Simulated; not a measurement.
NbRh:

```
Rh Nb
1.0
     2.84200    0.00000    0.00000
     0.00000    2.84200    0.00000
     0.00000    0.00000    3.80900
Rh Nb
1 1
Direct
  0.50000 0.50000 0.50000
  0.00000 0.00000 0.00000
```

| Quantity | Value |
| --- | --- |
| Program | unnamed code |
| Task | relaxation of cell and atoms |
| Functional | B3LYP |
| Potentials or basis | built-in PAW |
| Cutoff | 420 eV (not typed: the program's choice for these potentials) |
| k mesh | 5 × 5 × 4 |
| Occupations | fermi-dirac, width 0.05 eV |
| Spin | no spin polarisation |

At the start: volume 15.38 Å³/atom.

Q: Where does the relaxation end?

A: It ends after 4 steps and the volume is 16.08 Å³/atom (+4.5 %); space group P4/mmm (No. 123, to 0.05 Å).

The path:
| step | energy change (eV) | largest force (eV/Å) | volume (Å³) |
| --- | --- | --- | --- |
| 1 | 0.0000 | 0.0000 | 30.77 |
| 2 | -0.0444 | 0.0000 | 32.35 |
| 3 | -0.0453 | 0.0000 | 32.15 |
| 4 | -0.0459 | 0.0000 | 32.15 |

Final structure:
```
Rh Nb
1.0
     2.88688    0.00000    0.00000
     0.00000    2.88688    0.00000
     0.00000    0.00000    3.85816
Rh Nb
1 1
Direct
  0.50000 0.50000 0.50000
  0.00000 0.00000 0.00000
```

Caveat: the k mesh is coarse (spacing up to 0.44 Å⁻¹), so the values aren't converged, least of all with exact exchange; the plane-wave basis is chosen anew once the cell has moved, so the energies of steps on either side of that aren't comparable; the PAW data sets come from PBE, with cores solved anew for the run's functional, which leaves a small shift of forces and pressure.

The B3LYP cell relaxation behind this (2 atoms in its input) took 55 s of wall time on one NVIDIA H100 GPU, with 2 threads of AMD EPYC 7R13 (Zen 3). The host was shared with other jobs. The program was a development build.
